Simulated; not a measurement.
# Au: the effect of functional

Au:

```
Au
1.0
    -1.68977    1.68977    1.68977
     1.68977   -1.68977    1.68977
     1.68977    1.68977   -1.68977
Au
1
Direct
  0.00000 0.00000 0.00000
```

This isn't the form of Au at room conditions, which is fcc.

The cell isn't the ideal one: volume scaled by 1.06.

Alike in all runs:

* Program: an electronic-structure code
* Task: single point
* Potentials or basis: all-electron LAPW, scalar-relativistic
* Cutoff: 240 eV (chosen from the basis error)
* Basis error allowed: 0.001 eV/atom
* k mesh: 11 × 11 × 11
* Occupations: fermi-dirac, width 0.05 eV
* Spin: no spin polarisation

Q: One run gave: pressure -10.3 GPa. Which functional did it use?
A. r2SCAN
B. PBEsol
C. LDA

A: A.

```csv
functional,pressure (GPa)
LDA,-18.2
PBEsol,-14.4
r2SCAN,-10.3
```

Time and hardware: 3 timed runs behind this needed 6.2 to 9.7 s of wall time each, on one thread of Arm Neoverse V2. The hosts were shared with other jobs. The program was a development build.
